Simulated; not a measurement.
Debugging a point defect in a supercell of AlN, space group P6_3mc (the DFT code, driven from Python).

`aln_defect.py`
```python
"""Point defect (vacancy) in AlN."""

import dft as az
import numpy as np
from pymatgen.core import Lattice, Structure
from pymatgen.io.ase import AseAtomsAdaptor

pmg_structure = Structure(
    Lattice([[3.113, 0.0, 0.0], [-1.5565, 2.695937, 0.0], [0.0, 0.0, 4.981]]),
    ["Al", "Al", "N", "N"],
    [
        [1 / 3, 2 / 3, 0.0],
        [2 / 3, 1 / 3, 0.5],
        [1 / 3, 2 / 3, 0.38],
        [2 / 3, 1 / 3, 0.88],
    ],
)
system = az.Crystal.from_ase(AseAtomsAdaptor.get_atoms(pmg_structure))
host = system.supercell(2, 2, 1)
defective = host.vacancy("N", at=[2 / 3, 1 / 3, 0.88])

def with_settings(structure):
    return (
        structure.calculation()
        .functional(az.Functional.PBE)
        .basis(38 * az.Ry)
        .kpoints(3, 3, 2)
        .scf(extra_bands=-2)
        .occupations("gaussian", width=0.02)
        .band_table()
    )


perfect = with_settings(host).run(threads=1, backend="cpu").report
setup = with_settings(defective).forces()
res = setup.run(threads=1, backend="cpu")
rep = res.report

n_host, n_defect = len(perfect["lattice"]["sites"]), len(rep["lattice"]["sites"])
print(f"perfect cell: {n_host} atoms, F = {perfect['free_energy_ev']:.4f} eV")
print(f"defect cell:  {n_defect} atoms, F = {rep['free_energy_ev']:.4f} eV")
# chemical potentials are still to be added to this difference
print(f"difference {rep['free_energy_ev'] - perfect['free_energy_ev']:.4f} eV (no chemical potentials)")

pull = np.linalg.norm(rep["forces_ev_ang"], axis=1)
for atom in np.argsort(-pull)[:5]:
    print(f"force on {res.lattice.sites[atom].symbol}{atom}: {pull[atom]:.3f} eV/A")

for site in res.lattice.sites:
    print(f"{site.symbol:2s}", " ".join(f"{v:8.4f}" for v in site.position_ang))
```

```console
$ python aln_defect.py
Traceback (most recent call last):
  File "aln_defect.py", line 34, in <module>
    perfect = with_settings(host).run(threads=1, backend="cpu").report
              ~~~~~~~~~~~~~~~~~~~~~~~^^^^^^^^^^^^^^^^^^^^^^^^^^
  ...
dft.RefusalError: YAML parse error: error: line 20 column 18: invalid u64
  --> <input>:20:18
   |
18 |   xc: pbe
19 | scf:
20 |   n_extra_bands: -2
   |                  ^ invalid u64
21 |   occupations:
22 |     method: gaussian
   |
$ echo $?
1
```
(Library frames cut from the traceback.)

Find the fault and give the corrected script.

The fault: a negative count of extra bands. The change:

```diff
--- before
+++ after
@@ -27,3 +27,2 @@
         .kpoints(3, 3, 2)
-        .scf(extra_bands=-2)
         .occupations("gaussian", width=0.02)
```

With that change:

Running `python aln_defect.py` prints:
```text
perfect cell: 16 atoms, F = -7394.0229 eV
defect cell:  15 atoms, F = -7004.2842 eV
difference 389.7387 eV (no chemical potentials)
force on Al3: 0.662 eV/A
force on Al7: 0.662 eV/A
force on Al0: 0.662 eV/A
force on Al1: 0.440 eV/A
force on N13: 0.202 eV/A
Al   0.0000   1.7973   0.0000
Al   1.5565   0.8986   2.4905
N    0.0000   1.7973   1.8928
Al  -1.5565   4.4932   0.0000
Al   0.0000   3.5946   2.4905
N   -1.5565   4.4932   1.8928
N    0.0000   3.5946   4.3833
Al   3.1130   1.7973   0.0000
Al   4.6695   0.8986   2.4905
N    3.1130   1.7973   1.8928
N    4.6695   0.8986   4.3833
Al   1.5565   4.4932   0.0000
Al   3.1130   3.5946   2.4905
N    1.5565   4.4932   1.8928
N    3.1130   3.5946   4.3833
```

Absolute energies stand on the zero of these potentials, so only differences at equal settings mean something. A total without «per atom» is that of the whole cell that was run. Extra carriers fill band states at a few k-points, so forces and energy hang on the mesh. Of the deposited cell: the entry's cell lengths or inner coordinates differ somewhat from later room-temperature determinations. The atoms stand at ideal sites; relaxing them can change energy and levels by an eV or more. The difference holds no chemical potentials. The structure is a deposited one; some such entries were measured under pressure or heat, so a shift against it needn't be the functional's error alone. The supercell is small, so the defect meets its images and the energies aren't those of an isolated defect; a partly filled defect level may also lower its energy by spin or distortion. For a charged cell the difference holds no correction, alignment or term for the electrons' reservoir. Run time: 6.7 s on 1 thread of Arm Neoverse V2, on a shared host, peak memory 0.5 GiB.
